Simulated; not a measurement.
# GaS: testing the settings of optics runs

Aim: run 1 optics input for GaS as typed, and read from each log whether it ends well.

Computed with an electronic-structure code (plane waves, PAW; settings as the input shows, unless a step's input says otherwise).

9 further runs of the same task are left out: 8 that didn't finish, 1 set aside as unsound or not needed.

## (1) The system as given

Symmetry: P6_3/mmc, No. 194, hexagonal system. The conventional cell has a = 3.580 Å, b = 3.580 Å, c = 15.563 Å, α = 90.00°, β = 90.00°, γ = 120.00°. Around Ga (site symmetry 3m) lie 3 S at 2.33 Å and 1 Ga at 2.44 Å. Around S (site symmetry 3m) lie 3 Ga at 2.33 Å.

As a file:

```
Ga S
1.0
     3.57951    0.00000    0.00000
    -1.78975    3.09994    0.00000
     0.00000    0.00000   15.56312
Ga S
4 4
Direct
  0.33333 0.66667 0.17170
  0.66667 0.33333 0.67170
  0.33333 0.66667 0.32830
  0.66667 0.33333 0.82830
  0.33333 0.66667 0.60286
  0.66667 0.33333 0.10286
  0.33333 0.66667 0.89714
  0.66667 0.33333 0.39714
```

Cell and atoms come from an earlier r2SCAN+rVV10 relaxation.

## (2) Try 1

input.yaml reads:

```yaml
crystal:
  lattice:
    - [3.5795059832, 0.0, 0.0]
    - [-1.7897529916, 3.0999431145, 0.0]
    - [0.0, 0.0, 15.5631240946]
  atoms:
    - { symbol: Ga, position: [0.3333333333, 0.6666666667, 0.1716952312] }
    - { symbol: Ga, position: [0.6666666667, 0.3333333333, 0.6716952312] }
    - { symbol: Ga, position: [0.3333333333, 0.6666666667, 0.3283047688] }
    - { symbol: Ga, position: [0.6666666667, 0.3333333333, 0.8283047688] }
    - { symbol: S, position: [0.3333333333, 0.6666666667, 0.6028569206] }
    - { symbol: S, position: [0.6666666667, 0.3333333333, 0.1028569206] }
    - { symbol: S, position: [0.3333333333, 0.6666666667, 0.8971430794] }
    - { symbol: S, position: [0.6666666667, 0.3333333333, 0.3971430794] }
kpoints:
  mp_grid: { grid: [6, 6, 2] }
hamiltonian:
  xc: r2scan
scf:
  occupations: { method: fixed }
output:
  optics:
    e_range: [0, 20]
    de: 0.05
    sigma: 0.25
    scissors: 2.5
    scheme: gaussian
    bands: scf
```

On the command line:

```bash
> dft run input.yaml --threads 4 --pin off --max-ram 5529MiB --backend cpu --events-out ev --progress --plain --runs-dir out
```

The log of the run:

```text
Warning: RAYON_NUM_THREADS=4 ignored (pool sized by the plan → 4); use --threads N
Engine: dft, aarch64-unknown-linux-gnu
Pseudopotentials: kind: paw
Pseudopotential: Ga, paw, valence charge 13, recommended cutoff 500 eV (meta_gga), Ga.paw
Pseudopotential: S, paw, valence charge 6, recommended cutoff 500 eV (meta_gga), S.paw
Functional definition: r2SCAN
  parameter k0 = 0.174
  parameter k1 = 0.065
  parameter a1 = 4.9479
  exchange = r2scan_x(k0 = k0, k1 = k1, a1 = a1)
  correlation = r2scan_c
Crystal: 8 atoms, lattice volume = 172.693 Å³
Basis set: ecut = 500 eV, 4449 PW (Γ), exchange–correlation on 108×108×480 points (64 copies of the dense FFT grid, shifted against one another)
Bands: 46, of which v1, the nominal top of the filled ones, is band 38 counted from 1 (37 counted from 0)
Symmetry: 24 space group operations
Space group: P63/mmc (ITA 194), of the structure as read, at distance tolerance 5.6e-5 Å
k-points: 14 of 72
Non-local potential: Ga, projectors of the file, l = 0: 2, l = 1: 2, l = 2: 3, l = 3: 1
Non-local potential: S, projectors of the file, l = 0: 2, l = 1: 2, l = 2: 2
PAW form: soft (Blöchl's): semilocal exchange-correlation on the pseudo side does not see the compensation charge
PAW frozen core: Ga, regenerated for the run's functional (the file was generated under x = pbe(κ = 0.804, μ = 0.2195149727645171), c = pbe(β = 0.06672455060314922))
PAW frozen core: S, regenerated for the run's functional (the file was generated under x = pbe(κ = 0.804, μ = 0.2195149727645171), c = pbe(β = 0.06672455060314922))
PAW one-centre angular grid: Ga, 590 points (default); XC on 160 Gauss nodes
PAW one-centre angular grid: S, 302 points (default); XC on 160 Gauss nodes
Initial density: superposition of atomic densities (neutral atoms: chi_scale 0, normalization atom), corrected by the library's trained network
Initial wavefunctions: pseudopotential atomic-orbital guess
Functional: x = r2scan, c = r2scan; τ floored in thin density (d = 2e-4 eV/Å³)
SCF iter   1: F=—  HF=-18790.479084 eV  |F-HF|=—  |Δ(HF+E_count)|=         —  Δρ=8.81e-3  dr2=6.59e-2  dr2_τ=3.88e-2  ethr=1.77e-3  ⟨swp⟩=4.5  Hψ=2176  notcnv=0  defer=72
preconditioner: auto → Resta (q_TF=auto, 2.379 Å⁻¹)  ε∞=3.7  [insulator: Δε(μ)=1.875 eV  Ē_g=15.056 eV  n_scr=52 (ndim 8)  ℏωp=24.6 eV  f_vac=0.041  ε∞_Penn≈3.7]
SCF iter   2: F=—  HF=-18790.527959 eV  |F-HF|=—  |Δ(HF+E_count)|=   4.89e-2  Δρ=2.73e-3  dr2=1.39e-2  dr2_τ=5.57e-4  ethr=8.67e-5  ⟨swp⟩=2.8  Hψ=1338  notcnv=0  defer=83
SCF iter   3: F=—  HF=-18790.525118 eV  |F-HF|=—  |Δ(HF+E_count)|=   2.84e-3  Δρ=2.18e-3  dr2=5.06e-3  dr2_τ=4.31e-5  ethr=1.82e-5  ⟨swp⟩=2.0  Hψ=1155  notcnv=0  defer=84
SCF iter   4: F=—  HF=-18790.525076 eV  |F-HF|=—  |Δ(HF+E_count)|=   4.18e-5  Δρ=2.46e-4  dr2=1.54e-4  dr2_τ=1.03e-5  ethr=6.65e-6  ⟨swp⟩=2.6  Hψ=786  notcnv=0  defer=84
SCF iter   5: F=—  HF=-18790.525068 eV  |F-HF|=—  |Δ(HF+E_count)|=   7.77e-6  Δρ=7.46e-5  dr2=1.13e-5  dr2_τ=6.83e-7  ethr=2.03e-7  ⟨swp⟩=2.0  Hψ=783  notcnv=0  defer=66
SCF iter   6: F=—  HF=-18790.525063 eV  |F-HF|=—  |Δ(HF+E_count)|=   4.62e-6  Δρ=2.69e-5  dr2=1.31e-6  dr2_τ=2.97e-8  ethr=1.48e-8  ⟨swp⟩=2.0  Hψ=1127  notcnv=0  defer=53
SCF iter   7: F=—  HF=-18790.525086 eV  |F-HF|=—  |Δ(HF+E_count)|=   2.22e-5  Δρ=5.74e-6  dr2=1.55e-7  dr2_τ=1.90e-9  ethr=1.72e-9  ⟨swp⟩=2.0  Hψ=795  notcnv=0  defer=51
SCF iter   8: F=—  HF=-18790.525086 eV  |F-HF|=—  |Δ(HF+E_count)|=   1.46e-8  Δρ=1.10e-6  dr2=2.80e-9  dr2_τ=8.12e-11  ethr=2.04e-10  ⟨swp⟩=3.0  Hψ=1122  notcnv=0  defer=50
SCF iter   9: F=—  HF=-18790.525086 eV  |F-HF|=—  |Δ(HF+E_count)|=   1.68e-9  Δρ=3.33e-7  dr2=4.11e-10  dr2_τ=5.07e-12  ethr=3.69e-12  ⟨swp⟩=2.0  Hψ=791  notcnv=0  defer=50
SCF iter  10: F=-18790.525086 eV  HF=-18790.525086 eV  |F-HF|=0.00e0  |Δ(HF+E_count)|=  7.28e-12  Δρ=3.01e-8  dr2=1.20e-12  dr2_τ=1.07e-13  ethr=1.00e-12  ⟨swp⟩=8.8  Hψ=3004  notcnv=0
SCF 1 converged in 10 iterations: F = -18790.525086 eV  dr2 = 1.20e-12
Optics k sum: 0 of 14 k-points
[...]
SCF converged after 10 iterations
Free energy (F): -18790.525086 eV
Harris-Foulkes:  -18790.525086 eV  (|F-HF|=0.00e0)
Internal energy: -18790.525086 eV  (E = F + TS)
E sigma→0 (E₀):  -18790.525086 eV
Fermi energy:    6.084104 eV
--- Per-component energies (eV) ---
  E_band       = -361.995997
  E_kinetic    = 886.513251
  E_local      = -10185.614604  (includes V_loc(G=0)·N_el)
  E_nonlocal   = 1823.439445
  E_hartree    = 4710.666152
  E_xc         = -615.469363
  E_vxc        = -614.640886  (∫ρ·V_xc dr)
  E_paw        = -10455.324598  (= ΣΔE_a)
  E_vpaw       = -1723.242504  (= ΣTr[D̂ρ^β])
  E_aug_tail   = -0.000168  (compensation charges beyond the density's cutoff)
  E_vtau       = 30.217166  (kinetic-family band-sum trace: ∫τ·v_τ [+ j·A + Jᵃ·Aᵃ] dr)
  E_ewald      = -4951.683855
  E_core_change = -3.051346  (= ΣΔE_core)
  E_smearing   = -0.000000  (= −TS)
  E_closure    = 0.000000  (closes the sum)
  Σ components = -18790.525086   (vs F -18790.525086, Δ=0.00e0)
--- Band table (eV; the first three rows and the last of 14) ---
  k-point 0: bands = ["-9.3800", "-9.3718", "-9.2179", "-9.2179", "-9.2178", "-9.2178", "-9.1571", "-9.1571", "-9.1571", "-9.1571", "-9.1480", "-9.1172", "-9.1172", "-9.1171", "-9.1171", "-9.1137", "-8.9526", "-8.9526", "-8.9526", "-8.9526", "-8.7365", "-8.5764", "-8.3448", "-8.1857", "-1.0757", "-0.6500", "1.4444", "2.5875", "4.3808", "4.3808", "4.4698", "4.4698", "4.4861", "4.4861", "4.5783", "4.5783", "4.7129", "6.0841", "8.3534", "8.9320", "9.4760", "9.6819", "11.0405", "11.0405", "11.1391", "11.1391"]
  k-point 1: bands = ["-9.3760", "-9.3760", "-9.2178", "-9.2178", "-9.2178", "-9.2178", "-9.1571", "-9.1571", "-9.1571", "-9.1571", "-9.1320", "-9.1320", "-9.1172", "-9.1172", "-9.1172", "-9.1172", "-8.9526", "-8.9526", "-8.9526", "-8.9526", "-8.6694", "-8.6694", "-8.2511", "-8.2511", "-0.8888", "-0.8888", "1.9708", "1.9708", "4.4087", "4.4087", "4.4087", "4.4087", "4.5488", "4.5488", "4.5488", "4.5488", "5.4207", "5.4207", "8.7064", "8.7064", "9.5657", "9.5657", "11.0869", "11.0869", "11.0869", "11.0869"]
  k-point 2: bands = ["-9.4325", "-9.4184", "-9.3375", "-9.3178", "-9.2692", "-9.2659", "-9.2085", "-9.2083", "-9.1393", "-9.1392", "-9.1262", "-9.1260", "-9.1096", "-9.1096", "-9.0219", "-9.0176", "-8.9547", "-8.9546", "-8.9162", "-8.9161", "-8.3323", "-8.1876", "-8.0346", "-7.8739", "-0.8354", "-0.5147", "1.6026", "2.0715", "2.7856", "2.9683", "2.9812", "3.6103", "3.9532", "4.0661", "4.1011", "4.2218", "5.0480", "5.8751", "9.4123", "9.5469", "9.6327", "9.8171", "11.1409", "11.3402", "11.5398", "11.5621"]
  k-point 13: bands = ["-9.5505", "-9.5505", "-9.4852", "-9.4852", "-9.2661", "-9.2661", "-9.2178", "-9.2178", "-9.1246", "-9.1246", "-9.0960", "-9.0960", "-9.0931", "-9.0931", "-8.9919", "-8.9919", "-8.9841", "-8.9841", "-8.8213", "-8.8213", "-6.5594", "-6.5594", "-6.4436", "-6.4436", "-1.4670", "-1.4670", "-0.5497", "-0.5497", "0.9639", "0.9639", "1.4107", "1.4107", "3.0274", "3.0274", "3.4991", "3.4991", "4.1211", "4.1211", "8.3537", "8.3537", "9.7261", "9.7261", "10.9709", "10.9709", "11.6012", "11.6012"]
```

Run time: 91 s. Hardware: 4 threads of Arm Neoverse V2, shared host; peak memory 1.3 GiB.

optics.tsv begins:

```
# eps_inf(xx yy zz) = 4.231671 4.231671 3.846256
# eps_inf_bands = summed_by_request
# eps_inf_summed_bands(xx yy zz) = 4.231671 4.231671 3.846256
# eps2_relative_error = 0.0045
# eps_inf_relative_error = 0.0037
# f_sum_n_eff(xx yy zz) = 21.487488 21.487488 17.631785 of n_electrons = 76.000000
# n_bands = 46
# valid_up_to_ev = 6.804992
# least_direct_gap_ev = 2.269257e0 at k(fractional) = 0.000000 0.000000 0.000000, k_point = 0, channel = 0, bands = 37 38 (counted from 0)
```

The dielectric function from optics.tsv (yy equals xx), one row in 2, cut at 6.8 eV, above which the bands summed leave lines out:

```csv
E (eV),ε₂ xx,ε₂ zz,ε₁ xx,ε₁ zz
4.45,0.00,0.01,5.68,5.54
4.55,0.00,0.04,5.79,5.72
4.65,0.00,0.10,5.90,5.92
4.75,0.00,0.20,6.03,6.11
4.85,0.00,0.34,6.16,6.28
4.95,0.00,0.49,6.31,6.42
5.05,0.00,0.62,6.48,6.53
5.15,0.01,0.73,6.66,6.63
5.25,0.01,0.82,6.87,6.75
5.35,0.02,0.89,7.12,6.90
5.45,0.04,0.96,7.41,7.09
5.55,0.09,1.04,7.76,7.31
5.65,0.21,1.13,8.16,7.59
5.75,0.42,1.25,8.60,7.93
5.85,0.75,1.43,9.02,8.35
5.95,1.17,1.70,9.38,8.83
6.05,1.63,2.10,9.67,9.40
6.15,2.11,2.70,9.90,10.03
6.25,2.60,3.61,10.11,10.62
6.35,3.14,4.85,10.31,11.00
6.45,3.79,6.28,10.48,10.98
6.55,4.57,7.67,10.53,10.50
6.65,5.44,8.82,10.29,9.70
6.75,6.16,9.72,9.66,8.76
```

## (3) Summary

```tsv
try	settings	ended	result	time
1	r2SCAN, 6×6×2, gaussian width 0.25 eV, scissors 2.5 eV	converged	ε∞ 4.23 (xx, yy), 3.85 (zz); tallest peak of ε₂: not reached: the spectrum is complete only to 6.8 eV	91 s
```

1 converged. These values shouldn't be quoted for the material: the settings weren't chosen for accuracy.
